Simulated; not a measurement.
Density of states of Y$_{2}$In (P6_3/mmc, a = 5.327 Å, b = 5.327 Å, c = 6.653 Å, α = 90.00°, β = 90.00°, γ = 120.00°), in states per eV and primitive cell, averaged over bins of 0.5 eV. Computed with DFT PBEsol, scalar-relativistic, plane waves, PAW.

Cutoff 420 eV; k points 12×12×6 on the computed 6-atom cell (Γ-centred); Gaussian smearing, width 0.10 eV; no spin polarisation.

The cell is relaxed at this level. The states (both spins) are summed by tetrahedra on a 18×18×9 mesh at the self-consistent density. Energies are bin centres; the table starts no lower than −8 eV and ends at 6 eV, or lower where the solved bands end.

It is a metal at this level.

```csv
E − E_F (eV),total,Y 4d,In 5p,Y 5s,In 5s
-6.90,0.37,0.00,0.01,0.21,0.13
-6.40,0.92,0.04,0.05,0.43,0.38
-5.90,1.75,0.19,0.10,0.54,0.85
-5.40,4.80,1.40,0.15,0.45,2.68
-4.90,0.15,0.06,0.00,0.01,0.08
-4.40,0.00,0.00,0.00,0.00,0.00
-3.90,0.00,0.00,0.00,0.00,0.00
-3.40,0.70,0.18,0.28,0.20,0.01
-2.90,3.27,0.99,1.32,0.70,0.11
-2.40,2.83,1.10,1.10,0.41,0.11
-1.90,3.08,1.51,1.11,0.31,0.06
-1.40,5.53,2.90,1.99,0.43,0.03
-0.90,7.38,4.40,2.56,0.15,0.05
-0.40,3.08,2.03,0.80,0.08,0.04
0.10,8.66,7.57,0.65,0.13,0.03
0.60,5.49,4.76,0.33,0.16,0.04
1.10,4.56,3.87,0.29,0.22,0.06
1.60,5.22,4.32,0.38,0.25,0.08
2.10,6.17,4.99,0.41,0.37,0.08
2.60,6.46,5.05,0.38,0.37,0.16
3.10,9.91,8.02,0.51,0.42,0.45
```

The columns after the total are the main Löwdin projections on the occupied valence shells of the potentials; 3 others are left out. The rest of the total lies in those, in shells that are empty in the free atom, which aren't projected, and between the atoms.

Cost: 1 run of about 3 core-minutes, on Arm Neoverse V1 (shared hosts).